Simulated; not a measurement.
Runs of the program on PdRh. It takes space group R-3m (No. 166, trigonal). Conventional cell: a = 2.758 Å, b = 2.758 Å, c = 13.486 Å, α = 90.00°, β = 90.00°, γ = 120.00°. Pd (site symmetry -3m) is surrounded by 6 Rh at 2.75 Å and 6 Pd at 2.76 Å. Rh (site symmetry -3m) has 6 Pd at 2.75 Å and 6 Rh at 2.76 Å as nearest neighbours. The cell comes from a database or a generator and needn't be the stable form of this composition.

```csv
task,level,spin,cell,k mesh,points for each segment of the path,mesh quality,gap on the mesh (eV),pressure (GPa),relaxed volume (Å³/atom)
relaxation of cell and atoms,PBEsol+D3(BJ)-ATM,off,relaxed,11 × 11 × 11,-,not flagged,none,0.0,(b)
relaxation of cell and atoms,PBEsol+D3(BJ),off,relaxed,11 × 11 × 11,-,not flagged,none,0.0,13.62
band structure,PBEsol,"SOC, no magnetisation",as given,11 × 11 × 11,14,not flagged,none,-11.5,-
relaxation of cell and atoms,PBEsol,off,relaxed,11 × 11 × 11,-,not flagged,none,0.0,(a)
band structure,PBEsol,off,as given,6 × 6 × 6,14,coarse,none,-11.8,-
band structure,PBEsol,off,as given,11 × 11 × 11,14,not flagged,none,-11.7,-
band structure,LDA,off,as given,6 × 6 × 6,14,coarse,none,-17.4,-
relaxation of cell and atoms,PBEsol+D4,off,relaxed,11 × 11 × 11,-,not flagged,none,0.0,(c)
```

Alike in all rows: potentials or basis built-in PAW; cutoff (eV) 420; smearing fermi-dirac 0.05 eV.

Task: Fill in the values left out.

Result: (a) 14.02; (b) 13.73; (c) 13.80.

Caveats: some runs use coarse meshes; the PAW data sets come from PBE, with cores solved anew for the run's functional, which leaves a small shift of forces and pressure; the plane-wave basis is chosen anew once the cell has moved, so the energies of steps on either side of that aren't comparable (some runs); pairwise dispersion overbinds metals, which lowers pressure and volume (some runs).

A k mesh can miss the band edges, and rows without SOC leave out spin-orbit coupling on Pd, Rh.

A gap of «none» marks a metal or a gap under the smearing width.

Cost: 8 timed runs behind this (inputs of 2 atoms) took 4.2 to 56 s of wall time each (median 27 s), on 2 threads of Intel Xeon at 2.5 GHz (Skylake/Cascade Lake). Of these: LDA band structure, 5 s; PBEsol band structure (2 runs), 4.2 to 8.7 s each; PBEsol+D3(BJ) cell relaxation, 26 s; PBEsol+D4 cell relaxation, 28 s; PBEsol cell relaxation, 29 s; PBEsol band structure with spin-orbit coupling, 56 s. Launch command: `dft run input.yaml --threads 2 --pin off --max-ram 5632MiB --backend cpu --events-out ev --progress --plain --runs-dir out`. This isn't a like-for-like benchmark. The hosts were shared with other jobs. The program was a development build.
